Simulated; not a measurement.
A run of the program:

The input input.yaml:

```yaml
crystal:
  lattice:
    - [3.99680262, 0.0, 0.0]
    - [0.0, 2.26940313, 3.0597332]
    - [0.0, -2.26940313, 3.0597332]
  atoms:
    - { symbol: La, position: [0.0, 0.00053969, 0.00053969] }
    - { symbol: Ni, position: [0.5, 0.61157844, 0.61157844], spin: 1.0 }
    - { symbol: C, position: [0.5, 0.15180245, 0.45107842] }
    - { symbol: C, position: [0.5, 0.45107842, 0.15180245] }
hamiltonian:
  xc: pbe
  pseudopotentials: { kind: paw, source: jth }
magnetization:
  spin_polarized: true
kpoints:
  mp_grid: { grid: [7, 7, 7] }
  band_path:
    path:
      - [[0.0, 0.0, 0.0], [0.0, 0.3875296032, -0.3875296032], [0.0, 0.0, -0.5], [-0.5, 0.0, -0.5], [-0.5, 0.3875296032, -0.3875296032], [-0.5, 0.0, 0.0], [0.0, 0.0, 0.0], [0.0, -0.5, -0.5], [0.0, -0.3875296032, -0.6124703968], [-0.5, -0.3875296032, -0.6124703968], [-0.5, -0.5, -0.5], [0.0, -0.5, -0.5]]
      - [[-0.5, 0.0, 0.0], [-0.5, -0.5, -0.5]]
    npoints: 14
scf:
  occupations: { method: fermi_dirac, width: 0.05 }
  n_extra_bands: 10
output:
  forces: true
  stress: true
  eigenvalues: true
  fatbands: false
```

Potentials or basis: JTH PAW.

Run with:

```console
$ dft run input.yaml --threads 2 --pin off --max-ram 5120MiB --backend cpu --events-out ev --progress --plain --runs-dir out
```

Hardware: 2 threads of AMD EPYC 7B13 (Zen 3), on a shared host.

Estimate the wall time of this run.

Wall time 3.3 min on 2 threads of AMD EPYC 7B13 (Zen 3) (shared host), peak memory 3.7 GiB. Counts: scf iterations 12, plane waves 14805, k points 64, bands 29.
